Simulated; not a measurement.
# ZnS: a single-point run

Wanted: a converged single-point run for ZnS, and a check of what comes out. The structure is shown as the input types it.

Method: density functional or hybrid calculation with the settings of its input, plane waves (as first typed).

3 further runs of the same task are left out: 3 that didn't finish.

### 1 The structure to begin with

The structure is hexagonal, space group P6_3mc (No. 186). The conventional cell has a = 3.805 Å, b = 3.805 Å, c = 6.244 Å, α = 90.00°, β = 90.00°, γ = 120.00°. Zn (site symmetry 3m) has 4 S at 2.33 to 2.34 Å as nearest neighbours. S (site symmetry 3m) is surrounded by 4 Zn at 2.33 to 2.34 Å.

As a file:

```cif
data_structure
_symmetry_space_group_name_H-M 'P 1'
_symmetry_Int_Tables_number 1
_cell_length_a 3.8054
_cell_length_b 3.8054
_cell_length_c 6.2440
_cell_angle_alpha 90.000
_cell_angle_beta 90.000
_cell_angle_gamma 120.000
_cell_volume 78.31
loop_
_atom_site_label
_atom_site_type_symbol
_atom_site_fract_x
_atom_site_fract_y
_atom_site_fract_z
_atom_site_occupancy
Zn1 Zn 0.33333 0.66667 0.00534 1
Zn2 Zn 0.66667 0.33333 0.50534 1
S1 S 0.33333 0.66667 0.37966 1
S2 S 0.66667 0.33333 0.87966 1
```

### 2 The run

The input, input.yaml:

```yaml
crystal:
  lattice:
    - [3.8054280153, 0.0, 0.0]
    - [-1.9027140076, 3.2955973335, 0.0]
    - [0.0, 0.0, 6.2440175084]
  atoms:
    - { symbol: Zn, position: [0.3333333333, 0.6666666667, 0.0053397643] }
    - { symbol: Zn, position: [0.6666666667, 0.3333333333, 0.5053397643] }
    - { symbol: S, position: [0.3333333333, 0.6666666667, 0.3796602357] }
    - { symbol: S, position: [0.6666666667, 0.3333333333, 0.8796602357] }
kpoints:
  mp_grid: { grid: [6, 6, 4] }
hamiltonian:
  xc: pbesol
scf:
  occupations: { method: fixed }
  n_extra_bands: 5
  max_iter: 72
output:
  forces: true
  stress: true
  eigenvalues: true
basis:
  ecutwfc: 160
```

Started as:

```sh
> dft run input.yaml --threads 4 --pin off --max-ram 3686MiB --backend cpu --events-out ev --progress --plain --runs-dir out
```

What happens when this is run?

The program finished normally, with warnings (cutoff below recommended). Its log warns: «basis.ecutwfc = 160 eV is below the records' recommended 420 eV ...»

In the input, basis.ecutwfc is 160. The cutoff lies far under what these potentials need. The potentials' recommended cutoff is 420 eV.

To check: delete basis.ecutwfc (the default then holds).

Cost: of two timed runs behind this (inputs of 4 atoms), the shorter took 0.74 s of wall time and the longer 1.3 s, on 4 threads (processor not recorded). Of these: PBEsol single point, 1.3 s. The program was a development build.
